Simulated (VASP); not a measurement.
**BaTiO3: cell size against the level of theory**

Which functional gives the lattice of BaTiO3 as experiment finds it, and is a dearer one worth its cost? The levels: LDA, PBEsol, PBE, r2SCAN, PBE + D3(BJ), r2SCAN + rVV10, PBE + D4 and SCAN. The start is a cell from a database of measured crystal structures.

Calculated with VASP 6.6.1; LDA; plane waves and PAW (Ba_sv, Ti_sv, O), in the first sound run; inputs show where later runs differ.

The experiments to compare with:

For BaTiO3, tetragonal perovskite (undoped calcined powder, 300 K), “Bandgap Narrowing of BaTiO3-Based Ferroelectric Oxides through Cobalt Doping for Photovoltaic Applications” (2023, pmc:10745005) gives, by powder XRD, Rietveld refinement: lattice constant a (a = b, x = 0) 3.9943 ± 0.001 Å.

The database entry behind the starting cell differs from later determinations by our own check (c/a about 0.6 % short), so it need not match the best structure at ambient conditions.

### 1. The starting structure

Before any relaxation, the start is as follows. The structure is tetragonal, space group P4mm (No. 99). Conventional cell: a = 4.000 Å, b = 4.000 Å, c = 4.018 Å, α = 90.00°, β = 90.00°, γ = 90.00°. Nearest to Ba lie 12 O at 2.79 to 2.88 Å. Ti has 6 O at 1.89 to 2.13 Å nearest. O has 2 Ti at 1.89 to 2.13 Å and 4 Ba at 2.83 Å nearest. O has 2 Ti at 2.00 Å and 4 Ba at 2.79 to 2.88 Å nearest. Farther neighbours and most contacts between anions are not listed.

### 2. Relaxation with LDA

The start need not lie at this functional's minimum. ISIF = 3 frees volume, shape and positions, and EDIFFG sets the threshold on forces and stress at which the search stops. LDA, the lowest rung, knows the local density alone.

Contents of INCAR:

```
SYSTEM = BaTiO3
PREC = Accurate
ENCUT = 560
EDIFF = 1E-06
NELM = 100
ISMEAR = -1
SIGMA = 0.05
LREAL = .FALSE.
ALGO = Normal
GGA = CA
NBANDS = 26
LASPH = .TRUE.
LORBIT = 11
LWAVE = .FALSE.
LCHARG = .FALSE.
KPAR = 4
IBRION = 2
NSW = 60
ISIF = 3
EDIFFG = -0.01
```

Contents of POSCAR:

```
BaTiO3
1.0
    3.9998000000      0.0000000000      0.0000000000
    0.0000000000      3.9998000000      0.0000000000
    0.0000000000      0.0000000000      4.0180000000
Ba Ti O
1 1 3
Direct
    0.0000000000      0.0000000000      0.0000000000
    0.5000000000      0.5000000000      0.4900000000
    0.5000000000      0.5000000000      0.0190000000
    0.5000000000      0.0000000000      0.5170000000
    0.0000000000      0.5000000000      0.5170000000
```

Contents of KPOINTS:

```
Automatic mesh
0
Gamma
6 6 6
0 0 0
```

PAW data sets: Ba_sv, Ti_sv and O (PBE family, release 64).

The run is started by

```
> mpirun -np 4 vasp_std
```

The program printed:

```text
[banner, memory and clock lines left out]
running    4 mpi-ranks, on    1 nodes
 distrk:  each k-point on    1 cores,    4 groups
 distr:  one band on    1 cores,    1 groups

 POSCAR found type information on POSCAR BaTiO
 POSCAR found :  3 types and       5 ions
|                                                                             |
|               ----> ADVICE to this user running VASP <----                  |
|                                                                             |
|     You enforced a specific xc type in the INCAR file but a different       |
|     [... a line on the potential file left out ...]
|     I HOPE YOU KNOW WHAT YOU ARE DOING!                                     |
|                                                                             |

 LDA part: xc-table for (Slater(with rela. corr.)+CA(PZ))
 , standard interpolation
 POSCAR, INCAR and KPOINTS ok, starting setup
 FFT: planning ... GRIDC
 FFT: planning ... GRID_SOFT
 FFT: planning ... GRID
 WAVECAR not read
 entering main loop
       N       E                     dE             d eps       ncg     rms          rms(c)
DAV:   1     0.454371331801E+03    0.45437E+03   -0.21856E+04  2080   0.175E+03
DAV:   2    -0.791412414249E+01   -0.46229E+03   -0.44591E+03  2526   0.467E+02
DAV:   3    -0.525054533531E+02   -0.44591E+02   -0.44272E+02  2878   0.141E+02
DAV:   4    -0.545598859791E+02   -0.20544E+01   -0.20513E+01  3072   0.266E+01
DAV:   5    -0.546265640900E+02   -0.66678E-01   -0.66662E-01  2880   0.357E+00    0.229E+01
DAV:   6    -0.446428333360E+02    0.99837E+01   -0.62820E+01  3016   0.711E+01    0.102E+01
DAV:   7    -0.444936119960E+02    0.14922E+00   -0.11113E+01  2728   0.242E+01    0.680E+00
DAV:   8    -0.442761801246E+02    0.21743E+00   -0.11045E+00  2634   0.974E+00    0.266E+00
DAV:   9    -0.442894375628E+02   -0.13257E-01   -0.23746E-01  2860   0.309E+00    0.118E+00
DAV:  10    -0.442752680613E+02    0.14170E-01   -0.92702E-02  2656   0.304E+00    0.393E-01
DAV:  11    -0.442739918848E+02    0.12762E-02   -0.73206E-03  3004   0.649E-01    0.778E-02
DAV:  12    -0.442738987718E+02    0.93113E-04   -0.52905E-04  2396   0.227E-01    0.365E-02
DAV:  13    -0.442738853300E+02    0.13442E-04   -0.14761E-04  2906   0.113E-01    0.197E-02
DAV:  14    -0.442738759009E+02    0.94291E-05   -0.51399E-05  3074   0.561E-02    0.749E-03
DAV:  15    -0.442738756427E+02    0.25815E-06   -0.76120E-06  2506   0.215E-02
   1 F= -.44273876E+02 E0= -.44273876E+02  d E =-.442739E+02
 curvature:   0.00 expect dE= 0.000E+00 dE for cont linesearch  0.000E+00
 trial: gam= 0.00000 g(F)=  0.917E-02 g(S)=  0.194E+00 ort = 0.000E+00 (trialstep = 0.100E+01)
 search vector abs. value=  0.203E+00
 bond charge predicted
       N       E                     dE             d eps       ncg     rms          rms(c)
DAV:   1    -0.457545585743E+02   -0.14807E+01   -0.46519E+01  2414   0.649E+01    0.108E+01
DAV:   2    -0.444340129745E+02    0.13205E+01   -0.46221E+00  2546   0.189E+01    0.374E+00
DAV:   3    -0.442280105536E+02    0.20600E+00   -0.11973E+00  2684   0.790E+00    0.803E-01
DAV:   4    -0.442395730675E+02   -0.11563E-01   -0.17774E-01  2896   0.288E+00    0.363E-01
DAV:   5    -0.442496079779E+02   -0.10035E-01   -0.23849E-02  3316   0.956E-01    0.480E-01
DAV:   6    -0.442564595089E+02   -0.68515E-02   -0.10225E-02  2730   0.615E-01    0.218E-01
DAV:   7    -0.442577928500E+02   -0.13333E-02   -0.58502E-03  3158   0.429E-01    0.404E-02
DAV:   8    -0.442578568582E+02   -0.64008E-04   -0.24794E-04  2812   0.101E-01    0.141E-02
DAV:   9    -0.442578580354E+02   -0.11772E-05   -0.27201E-05  2850   0.288E-02    0.595E-03
DAV:  10    -0.442578575312E+02    0.50420E-06   -0.11641E-06  1532   0.782E-03
   2 F= -.44257858E+02 E0= -.44257858E+02  d E =0.160181E-01
[... from here on, the cycles between the ionic steps are left out ...]
   3 F= -.44323075E+02 E0= -.44323075E+02  d E =-.491993E-01
   4 F= -.44323074E+02 E0= -.44323074E+02  d E =-.491984E-01
   5 F= -.44324296E+02 E0= -.44324296E+02  d E =-.122225E-02
   6 F= -.44324447E+02 E0= -.44324447E+02  d E =-.137248E-02
   7 F= -.44324628E+02 E0= -.44324628E+02  d E =-.181509E-03
   8 F= -.44324633E+02 E0= -.44324633E+02  d E =-.186634E-03
   9 F= -.44324647E+02 E0= -.44324647E+02  d E =-.133697E-04
 trial-energy change:   -0.000013  1 .order   -0.000014   -0.000092    0.000064
 step:   0.6061(harm=  0.6061)  dis= 0.00069  next Energy=   -44.324660 (dE=-0.272E-04)
 bond charge predicted
       N       E                     dE             d eps       ncg     rms          rms(c)
DAV:   1    -0.443246763009E+02   -0.30122E-04   -0.40884E-03  2466   0.775E-01    0.560E-02
DAV:   2    -0.443246647165E+02    0.11584E-04   -0.30659E-04  2214   0.131E-01    0.234E-02
DAV:   3    -0.443246593786E+02    0.53379E-05   -0.43607E-05  2764   0.448E-02    0.403E-03
DAV:   4    -0.443246597975E+02   -0.41888E-06   -0.54714E-06  2618   0.143E-02
  10 F= -.44324660E+02 E0= -.44324660E+02  d E =-.266031E-04
 curvature:  -0.40 expect dE=-0.780E-05 dE for cont linesearch -0.528E-06
 trial: gam= 0.00000 g(F)=  0.621E-05 g(S)=  0.134E-04 ort =-0.125E-04 (trialstep = 0.942E+00)
 search vector abs. value=  0.196E-04
 reached required accuracy - stopping structural energy minimisation
```

The job ended after 82 s (4 MPI ranks of Intel Xeon Platinum 8488C (Sapphire Rapids), shared host; peak memory 0.86 GiB; 5.2 min of CPU time).

The logs omit lines about the potential files and the build; timing stands in the text.

Parts of OUTCAR (step 2):

```text
ion  position               nearest neighbor table
   1  0.000  0.000  0.000-   4 2.79   5 2.79   5 2.79   4 2.79   3 2.83   3 2.83   3 2.83   3 2.83
                             4 2.88   5 2.88   5 2.88   4 2.88   2 3.45   2 3.45   2 3.45   2 3.45
   2  0.500  0.500  0.490-   3 1.89   4 2.00   5 2.00   4 2.00   5 2.00   3 2.13   1 3.45   1 3.45
                             1 3.45   1 3.45   1 3.49   1 3.49   1 3.49   1 3.49
   3  0.500  0.500  0.019-   2 1.89   2 2.13   1 2.83   1 2.83   1 2.83   1 2.83
   4  0.500  0.000  0.517-   2 2.00   2 2.00   1 2.79   1 2.79   1 2.88   1 2.88
   5  0.000  0.500  0.517-   2 2.00   2 2.00   1 2.79   1 2.79   1 2.88   1 2.88

  LATTYP: Found a simple tetragonal cell.
 ALAT       =     3.9998000000
 C/A-ratio  =     1.0045502275

 Subroutine GETGRP returns: Found  8 space group operations
 (whereof  8 operations were pure point group operations)

The static configuration has the point symmetry C_4v.

 Found     40 irreducible k-points:

   k-points           NKPTS =     40   k-points in BZ     NKDIM =     40   number of bands    NBANDS=     26

   dimension x,y,z NGX =    32 NGY =   32 NGZ =   32
   dimension x,y,z NGXF=    64 NGYF=   64 NGZF=   64

   ENCUT  =  560.0 eV  41.16 Ry    6.42 a.u.   7.72  7.72  7.75*2*pi/ulx,y,z

   NELECT =      40.0000    total number of electrons

 k-points in reciprocal lattice and weights: Automatic mesh
   0.00000000  0.00000000  0.00000000       0.005
   0.16666667  0.00000000  0.00000000       0.019
   0.33333333  0.00000000  0.00000000       0.019
   0.50000000  0.00000000  0.00000000       0.009
   0.16666667  0.16666667  0.00000000       0.019
   0.33333333  0.16666667  0.00000000       0.037
   0.50000000  0.16666667  0.00000000       0.019
   0.33333333  0.33333333  0.00000000       0.019
   0.50000000  0.33333333  0.00000000       0.019
[...]
0.50000000  0.33333333  0.50000000       0.019
   0.50000000  0.50000000  0.50000000       0.005

 average (electrostatic) potential at core
       1 -32.4563       2 -76.1097       3 -69.4283       4 -69.3199       5 -69.3199

 E-fermi :   4.6656

 k-point     1 :       0.0000    0.0000    0.0000
  band No.  band energies     occupation
    ...
     16       2.4364      2.00000
     17       2.5386      2.00000
     18       3.4653      2.00000
     19       3.4871      2.00000
     20       3.4871      2.00000
     21       5.5266      0.00000
     22       5.7708      0.00000
     23       5.7708      0.00000
     24       8.0457      0.00000
     25       8.0999      0.00000
    ...

 k-point     2 :       0.1667    0.0000    0.0000
  band No.  band energies     occupation
    ...
     16       2.1692      2.00000
     17       2.3386      2.00000
     18       2.9035      2.00000
     19       3.2472      2.00000
     20       3.3579      2.00000
     21       5.7987      0.00000
     22       6.1056      0.00000
     23       6.1627      0.00000
     24       8.0919      0.00000
     25       8.7570      0.00000
    ...

 k-point     3 :       0.3333    0.0000    0.0000
  band No.  band energies     occupation
    ...
     16       1.8937      2.00000
     17       1.9218      2.00000
     18       2.1667      2.00000
     19       2.9120      2.00000
     20       3.0300      2.00000
     21       5.8783      0.00000
     22       7.0184      0.00000
     23       7.0291      0.00000
     24       8.0884      0.00000
     25       9.6742      0.00000
    ...

  Total        0.0079806      0.0079806      0.0355641      0.0000000      0.0000000      0.0000000
  in kB        0.2059696      0.2059696      0.9178610      0.0000000      0.0000000      0.0000000
  external PRESSURE =       0.4432667 kB  Pullay stress =       0.0000000 kB

  energy-cutoff  :      560.00
  volume of cell :       62.08
      direct lattice vectors                 reciprocal lattice vectors
     3.943487057  0.000000000  0.000000000     0.253582676  0.000000000  0.000000000
     0.000000000  3.943487057  0.000000000     0.000000000  0.253582676  0.000000000
     0.000000000 -0.000000000  3.991942685     0.000000000 -0.000000000  0.250504599

 POSITION                                       TOTAL-FORCE (eV/Angst)
 -----------------------------------------------------------------------------------
      0.00000     -0.00000      0.00746         0.000000     -0.000000      0.000772
      1.97174      1.97174      1.95229        -0.000000      0.000000     -0.007437
      1.97174      1.97174      0.08971         0.000000      0.000000     -0.004001
      1.97174     -0.00000      2.05506         0.000000     -0.000000      0.005333
      0.00000      1.97174      2.05506         0.000000     -0.000000      0.005333
 -----------------------------------------------------------------------------------
    total drift:                                0.000000     -0.000000      0.000458

  FREE ENERGIE OF THE ION-ELECTRON SYSTEM (eV)
  ---------------------------------------------------
  free  energy   TOTEN  =       -44.3246597975 eV

  energy  without entropy=      -44.3246597962  energy(sigma->0) =      -44.32465980

 reached required accuracy - stopping structural energy minimisation

 total charge
# of ion       s       p       d       tot
------------------------------------------
    1        2.004   5.626   0.362   7.992
    2        2.227   6.303   1.796  10.327
    3        1.551   3.458   0.000   5.009
    4        1.549   3.460   0.000   5.008
    5        1.549   3.460   0.000   5.008
--------------------------------------------------
tot          8.880  22.306   2.158  33.344

[... 3 further parts left out ...]
```

The gap is read on the k-mesh alone, so it is an upper bound where the band edges lie off the mesh. Harder data sets than Ba_sv exist (the GW ones), and pressures, volumes and forces can shift noticeably with them. The PAW data sets were made with PBE, though LDA sets exist; this is a small mismatch. The run keeps the 8 symmetry operations of its start, so it cannot find a distortion of lower symmetry.

Step by step:

```csv
step,energy less that of the first step (eV),largest force (eV/Å),pressure (GPa),volume (Å³)
1,0.0000,0.3647,-6.43,64.28
2,0.0160,0.4339,8.64,59.60
3,-0.0492,0.0659,0.02,62.04
4,-0.0492,0.0646,0.10,62.00
5,-0.0504,0.0397,0.13,62.01
6,-0.0506,0.0409,0.12,62.01
7,-0.0508,0.0236,-0.07,62.10
8,-0.0508,0.0211,-0.12,62.11
9,-0.0508,0.0138,0.10,62.06
10,-0.0508,0.0074,0.04,62.08
```

```csv
"conventional cell, symmetrised",before,after,change
a (Å),4.000,3.943,-1.4 %
b (Å),4.000,3.943,-1.4 %
c (Å),4.018,3.992,-0.6 %
volume (Å³/atom),12.86,12.42,-3.4 %
```

The atoms that moved most (Å, as changes of fractional coordinates times the final cell):

```csv
atom,dx,dy,dz,length
O3,0.000,0.000,0.014,0.014
O4,0.000,0.000,-0.009,0.009
O5,0.000,0.000,-0.009,0.009
Ba1,0.000,0.000,0.007,0.007
```

Final coordinates:

```
Ba Ti O
1.0
     3.94349    0.00000    0.00000
     0.00000    3.94349    0.00000
     0.00000    0.00000    3.99194
Ba Ti O
1 1 3
Direct
  0.00000 0.00000 0.00187
  0.50000 0.50000 0.48906
  0.50000 0.50000 0.02247
  0.50000 0.00000 0.51480
  0.00000 0.50000 0.51480
```

Numbers from this step:

| Property | Result |
| --- | --- |
| electrons | 40 |
| bands | 26 |
| irreducible k-points | 40 |
| symmetry operations | 8 |
| free energy (TOTEN) | -44.32 eV |
| Fermi energy | 4.666 eV |
| pressure | 0.04433 GPa |
| metallic | no |
| valence top at k | 0.5, 0.5, 0.5 |
| conduction bottom at k | 0, 0, 0 |
| least direct gap at k | 0, 0, 0 |
| SCF cycles over all ionic steps | 74 |
| gap on the k-mesh | 1.744 eV |
| least direct gap on the k-mesh | 2.040 eV |

It ends with a largest force of 0.007 eV/Å and a pressure of 0.04 GPa. The volume lies -3.4 % from that of the database's start, which holds the thermal and zero-point expansion of its experiment. LDA is known to overbind. The conventional cell has a = 3.943 and c = 3.992 Å.

(Part 1 of 4 ends here.)

[Lines on the potential files, build, host, timing and source positions are cut from VASP's logs without a mark.]

[Logs are printed without paths, hosts, clocks, repeated set-up lines and the standing remarks that a program may print on its own settings, such as how far it seeks lower states.]

[Hosts, paths, dates, database ids (printed as entryN), source tags and the programs' standing remarks are cut or masked in the printed files.]

[A measured line is paired with the nearest computed mode of its activity, which favours agreement.]

[In band tables of VASP the shares of atoms and orbitals are scaled to a sum of 1 inside the atoms' spheres.]
